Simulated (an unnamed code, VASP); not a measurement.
## CuO: VASP beside the unnamed code

```
CELL_PARAMETERS angstrom
1.95032 -2.10959 0.00000
1.95032 2.10959 0.00000
0.00000 0.00000 5.05068
ATOMIC_POSITIONS crystal
Cu 0.50000 0.00000 0.00000
Cu 0.00000 0.50000 0.50000
O 0.50000 0.50000 0.25000
O 0.50000 0.50000 0.75000
```

Change from the starting cell: volume scaled by 0.94.

Alike in both runs: task single point; functional PBE; k mesh 9 × 9 × 5; occupations fermi-dirac, width 0.05 eV; no spin polarisation.

|  | VASP | unnamed code |
| --- | --- | --- |
| version | VASP 6.6.1 | unnamed code |
| potentials or method | VASP PAW PBE potentials, release 64 (Cu, O) | unnamed-code PAW |
| plane-wave cutoff (eV) | 520 | 420 |
| valence electrons in the cell | 34 | 50 |

|  | VASP | unnamed code | unnamed code less VASP |
| --- | --- | --- | --- |
| gap on the k mesh at the Fermi level (eV) | none | none | - |
| pressure (GPa) | 13.6 | 12.7 | -0.85 |
| largest component of the traceless stress (GPa) | 2.96 | 2.60 | -0.358 |

A gap of «none» marks a metal or a gap that the smearing closes. The functional is the same, so the differences come from potentials, cutoffs and numerics. The two sets of potentials don't hold the same shells in valence.

Caveats: the run has no spin polarisation; semilocal functionals often make such compounds metallic where correlation or magnetic order opens a gap, which also shifts bond lengths; the pressure holds a Pulay correction of +0.7 GPa for the finite cutoff (unnamed code).

Run times:

|  | VASP | unnamed code |
| --- | --- | --- |
| wall time | not given | 2.5 s |
| run on | 1 core | 2 threads |
| processor | Intel Xeon 6975P-C (Granite Rapids) | AMD EPYC 7R43 (Zen 3) |
| launch command | `mpirun -np 1 vasp_std > vasp.out` | `dft run input.yaml --threads 2 --pin off --max-ram 5120MiB --backend cpu --events-out ev --progress --plain --runs-dir out` |

Each run was timed once on a host shared with other jobs, which can slow it. A time includes anything else that the run computed. The unnamed code was a development build. These times show the scale of the cost.
